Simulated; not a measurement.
Input for the program (plane-wave DFT, PAW):

```yaml
crystal:
  lattice:
    - [3.3318368878, 1.923636924, 5.9625690643]
    - [-3.3318368878, 1.923636924, 5.9625690643]
    - [0.0, -3.8472738481, 5.9625690643]
  atoms:
    - { symbol: In, position: [0.3550974355, 0.3550974355, 0.3550974355] }
    - { symbol: In, position: [0.1449025645, 0.1449025645, 0.1449025645] }
    - { symbol: In, position: [0.6449025645, 0.6449025645, 0.6449025645] }
    - { symbol: In, position: [0.8550974355, 0.8550974355, 0.8550974355] }
    - { symbol: S, position: [0.5478986539, 0.9521013461, 0.25] }
    - { symbol: S, position: [0.25, 0.5478986539, 0.9521013461] }
    - { symbol: S, position: [0.9521013461, 0.25, 0.5478986539] }
    - { symbol: S, position: [0.4521013461, 0.0478986539, 0.75] }
    - { symbol: S, position: [0.75, 0.4521013461, 0.0478986539] }
    - { symbol: S, position: [0.0478986539, 0.75, 0.4521013461] }
basis:
  ecutwfc: 420
kpoints:
  mp_grid: { grid: [6, 6, 6] }
  band_path:
    path:
      - [[0.0, 0.0, 0.0], [0.5, 0.5, 0.5], [0.76394474, 0.23605526, 0.5]]
      - [[0.5, -0.23605526, 0.23605526], [0.5, 0.0, 0.0], [0.0, 0.0, 0.0], [0.36802763, -0.36802763, 0.0]]
      - [[0.63197237, 0.0, 0.36802763], [0.5, 0.0, 0.5], [0.0, 0.0, 0.0]]
    npoints: 14
hamiltonian:
  xc: pbe
scf:
  occupations: { method: gaussian, width: 0.01 }
  n_extra_bands: 25
output:
  forces: true
  stress: true
  eigenvalues: true
  populations: true
  dos: { projected: true, de: 0.02, nscf_kmesh: { grid: [9, 9, 9] } }
  bader: true
  write_density: true
  write_potential: true
  elf: true
  volumetric_format: npy
```

Launched with
```bash
dft run input.yaml --threads 2 --pin off --max-ram 5120MiB --backend cpu --events-out ev --progress --plain --runs-dir out
```

Method: DFT PBE, scalar-relativistic, plane waves, PAW.

Part of what the program printed, abridged (final results; tables in files aren't shown):

```
SCF 1 converged in 6 iterations: F = -27809.053925 eV  dr2 = 9.37e-8
SCF converged after 6 iterations
Free energy (F): -27809.053925 eV
Harris-Foulkes:  -27809.053925 eV  (|F-HF|=3.08e-8)
Internal energy: -27809.053925 eV  (E = F + TS)
E sigma→0 (E₀):  -27809.053925 eV
Fermi energy:    6.587375 eV
--- Per-component energies (eV) ---
  E_band       = -200.022298
  E_kinetic    = 1611.404569
  E_local      = -5888.111398  (includes V_loc(G=0)·N_el)
  E_nonlocal   = 1647.189244
  E_hartree    = 2303.177757
  E_xc         = -1438.231035
  E_vxc        = -915.286256  (∫ρ·V_xc dr)
  E_paw        = -20233.746490  (= ΣΔE_a)
  E_vpaw       = -1261.587038  (= ΣTr[D̂ρ^β])
  E_aug_tail   = 0.000113  (compensation charges beyond the density's cutoff)
  E_ewald      = -5810.736685
  E_smearing   =  0.000000  (= −TS)
--- Forces (eV/Å), atoms counted from 1 ---
  atom   1  In     0.00000000     0.00000000     0.00182380
  atom   2  In     0.00000000     0.00000000    -0.00182380
  atom   3  In     0.00000000     0.00000000    -0.00182380
  atom   4  In     0.00000000     0.00000000     0.00182380
  atom   5  S      0.00022895     0.00000000     0.00000000
  atom   6  S     -0.00011447     0.00019828     0.00000000
  atom   7  S     -0.00011447    -0.00019828     0.00000000
  atom   8  S     -0.00022895     0.00000000     0.00000000
  atom   9  S      0.00011447    -0.00019828     0.00000000
  atom  10  S      0.00011447     0.00019828     0.00000000
--- Stress (GPa, compression-positive) ---
        0.002168       0.000000       0.000000
        0.000000       0.002168       0.000000
        0.000000       0.000000       0.003283
  P = ⅓ Tr σ = 0.0025 GPa (0.025 kbar)
--- Band table (eV; the first three rows and the last of 32) ---
  k-point 0: bands = ["-7.6020", "-7.6020", "-7.3987", "-7.3987", "-7.2705", "-7.2705", "-7.2593", "-7.2436", "-7.2436", "-7.2064", "-7.1512", "-7.1512", "-7.1474", "-7.1467", "-7.1467", "-7.1425", "-7.1425", "-7.1144", "-7.1144", "-7.1074", "-6.4769", "-4.9371", "-4.6730", "-4.6730", "-4.0589", "-4.0589", "0.1956", "0.5552", "2.1777", "2.3963", "2.3963", "2.9818", "3.5837", "3.5837", "3.9409", "5.5368", "5.5368", "5.8751", "5.9060", "5.9060", "6.1800", "6.1800", "6.2564", "6.2564", "6.7136", "8.7695", "9.3259", "11.2605", "11.3952", "11.3952", "11.5949", "11.5949", "12.3769", "12.9673", "13.6054", "13.8220", "14.6868", "14.6868", "14.7645", "14.9002", "14.9002", "15.1730", "15.2804", "15.28 ...
  k-point 1: bands = ["-7.6005", "-7.5878", "-7.4091", "-7.3901", "-7.3374", "-7.2683", "-7.2432", "-7.2387", "-7.2219", "-7.2056", "-7.1597", "-7.1564", "-7.1523", "-7.1521", "-7.1444", "-7.1345", "-7.1311", "-7.1192", "-7.1135", "-7.1098", "-6.3816", "-4.9370", "-4.7389", "-4.6749", "-4.1539", "-4.0893", "0.3260", "0.6564", "1.6341", "2.6519", "2.7977", "3.1788", "3.5293", "3.9551", "4.2909", "4.6205", "5.4082", "5.4093", "5.7567", "5.8578", "5.9076", "6.0214", "6.2949", "6.3585", "7.7032", "8.7367", "9.5854", "10.6643", "11.1925", "11.2477", "11.9293", "11.9796", "12.4812", "12.9072", "13.4568", "13.5194", "14.1552", "14.3614", "14.4628", "14.6397", "14.7315", "15.1913", "15.2550", "15.49 ...
  k-point 2: bands = ["-7.5799", "-7.5491", "-7.4441", "-7.4377", "-7.3530", "-7.2766", "-7.2401", "-7.2346", "-7.2049", "-7.2026", "-7.1666", "-7.1650", "-7.1571", "-7.1570", "-7.1415", "-7.1282", "-7.1266", "-7.1223", "-7.1106", "-7.1098", "-6.1053", "-5.2362", "-4.6476", "-4.6267", "-4.3478", "-4.1988", "0.6137", "1.0334", "1.1817", "2.6188", "3.2123", "3.5144", "3.7785", "4.0849", "4.5623", "4.6726", "4.7267", "5.0400", "5.5605", "5.5841", "5.7383", "5.7714", "6.2613", "6.3787", "8.6213", "8.7407", "9.2246", "10.0420", "11.3586", "11.4814", "12.0757", "12.1318", "12.4685", "12.7856", "12.9969", "13.0778", "13.6813", "14.1427", "14.1992", "14.5474", "14.7641", "14.8768", "15.4086", "15.43 ...
  k-point 31: bands = ["-7.5152", "-7.5152", "-7.5152", "-7.5152", "-7.2464", "-7.2464", "-7.2464", "-7.2464", "-7.2182", "-7.2182", "-7.1609", "-7.1609", "-7.1542", "-7.1542", "-7.1542", "-7.1542", "-7.1209", "-7.1209", "-7.1209", "-7.1209", "-5.8115", "-5.8115", "-4.3906", "-4.3906", "-4.3906", "-4.3906", "0.9072", "0.9072", "2.2844", "2.2844", "3.3475", "3.3475", "3.3475", "3.3475", "4.3375", "4.3375", "5.1005", "5.1005", "5.1005", "5.1005", "6.1814", "6.1814", "6.1814", "6.1814", "8.5590", "8.5590", "9.8168", "9.8168", "11.6553", "11.6553", "12.6995", "12.6995", "12.6995", "12.6995", "13.5691", "13.5691", "13.5691", "13.5691", "14.1299", "14.1299", "15.3372", "15.3372", "15.4260", "15.42 ...
--- Löwdin populations: 10 sites ---
  site symbol q [e]
     0     In     12.4982
     1     In     12.4982
     2     In     12.4982
     3     In     12.4982
     4      S      6.2904
     5      S      6.2904
     6      S      6.2904
     7      S      6.2904
     8      S      6.2904
     9      S      6.2904
  spilling = 0.003013 (of n_electrons = 88.000000)
--- Bader charges: 10 sites ---
  site symbol charge [e]  shift [e]
     0     In      1.3220     0.0024
     1     In      1.3220     0.0024
     2     In      1.3220     0.0024
     3     In      1.3220     0.0024
     4      S     -0.8813     0.0016
     5      S     -0.8813     0.0016
     6      S     -0.8813     0.0016
     7      S     -0.8813     0.0016
     8      S     -0.8813     0.0016
     9      S     -0.8813     0.0016
  estimated error of the sums over rays = 5.0e-4 e
```

The calculation finished and met its thresholds.

Time: 91 s on 2 threads of Arm Neoverse V2, on a shared host, peak memory 1.1 GiB.